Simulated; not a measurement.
Simulated. Plane-wave DFT: an element X is put into a periodic supercell of the crystal below and the atoms relax. X is one of the candidates, and is told by the neutral defect's formation energy over the elements (uncorrected), its moments where the run had spin, and its relaxed neighbours, eight at most.

```
cell
1.0
     3.5597   -1.9364    0.0045
     3.5597    1.9364    0.0045
    -1.7935    0.0000   10.7683
Br C Gd
2 2 2
Direct
  0.7924 0.7924 0.3116
  0.2076 0.2076 0.6884
  0.0870 0.0870 0.0331
  0.9130 0.9130 0.9669
  0.4069 0.4069 0.1364
  0.5931 0.5931 0.8636
```

| quantity | value |
| --- | --- |
| host atoms in supercell | 24 |
| functional | PBE |
| wave cutoff | 420 eV |
| k mesh | 3, 3, 2 |
| k shift | 0, 0, 0.5 mesh steps |
| gaussian smearing | 0.05 eV |
| start displacement | 0.05 angstrom |
| electrons started on | no chosen atoms |
| candidate elements | Na, Cl, Ca, Mn, Cu, Hf |
| found formation energy | 3.784 eV |
| found moment change of cell | -5.7 muB |
| found absolute moment of cell | 49.48 muB |
| found largest move from host sites | 1.227 angstrom |
| found added atom moment | 0.01 muB |

```csv
supercell vector,supercell times a (host cell vectors),supercell times b (host cell vectors),supercell times c (host cell vectors)
A,2,-2,0
B,0,2,0
C,0,0,1
```

| change element | change kind | change place a (host cell vectors) | change place b (host cell vectors) | change place c (host cell vectors) |
| --- | --- | --- | --- | --- |
| X | on Gd | 0.4069 | 0.4069 | 0.1364 |

| found neighbour element | found neighbour distance (angstrom) |
| --- | --- |
| C | 1.887 |
| C | 2.023 |
| C | 2.415 |
| Br | 2.456 |
| Gd | 2.994 |

Question: Which element is X?

Answer: Cu.

Caveats: Gd without a U keeps its half-filled shell, but its 4f levels lie too near the Fermi level; open f or d shells may hold a state above the lowest; one random start near the defect, so other minima are possible; the supercell is small.

Wall time of the runs: PBE single point (24 atoms), 21 s; PBE cell relaxation (6 atoms), 2.9 min; PBE relaxation (24 atoms), 11 min. They ran on 8 threads of Arm Neoverse V2. Launch command: `dft run input.yaml --threads 8 --pin off --max-ram 14336MiB --backend cpu --events-out ev --progress --plain --runs-dir out`. The times give a sense of scale, and aren't a controlled comparison. The machines were shared with other jobs. The program was a development build.
